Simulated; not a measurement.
## Stability of a relaxed cell of ThSi₂Pt₂

Atoms and cell were relaxed at zero pressure (-2.3 % in volume from the start). The relaxed cell:

```yaml
crystal:
  lattice:
    - [0.00000, 4.26006, 0.00000]
    - [4.26006, 0.00000, 0.00000]
    - [2.13003, 2.13003, -4.99491]
  atoms:
    - { symbol: Si, position: [0.38103, 0.38103, 0.23794] }
    - { symbol: Si, position: [0.61897, 0.61897, 0.76206] }
    - { symbol: Pt, position: [0.75000, 0.25000, 0.50000] }
    - { symbol: Pt, position: [0.25000, 0.75000, 0.50000] }
    - { symbol: Th, position: [0.00000, 0.00000, 0.00000] }
```

Space group I4/mmm (No. 139); conventional cell a = 4.260 Å, b = 4.260 Å, c = 9.990 Å, α = 90.00°, β = 90.00°, γ = 90.00°.

All energies were calculated with an electronic-structure code (PBE; 420 eV; 7×7×7 Γ-centred mesh; cold occupations of width 0.019 eV). Spin: none; no U, no spin-orbit coupling.

**Question.** Where does it lie against the elements?

**Answer.** -1.023 eV an atom at 0 K against the elements' lowest computed crystals and the free molecules of gases, with no empirical correction.

**Question.** Is it stable against splitting into other phases?

**Answer.** Against the table of rival phases, relaxed alike, its height over the hull falls in the band under 25 meV an atom.

The start was: a database entry at a slightly scaled volume.

Caveats: differences under 20 meV an atom lie within the error of meshes and cutoff; no moments were allowed, so a magnetic state may lie lower; the relaxation keeps the start's symmetry, so a distorted cell may lie lower; no spin-orbit coupling, which can move compounds of heavy elements by tens of meV.

The run behind this (5 atoms in its input) needed 73 s of wall time on 2 threads (processor not recorded). The command was `dft run input.yaml --threads 2 --pin off --max-ram 2560MiB --backend cpu --events-out ev --progress --plain --runs-dir out`. The program was a development build.
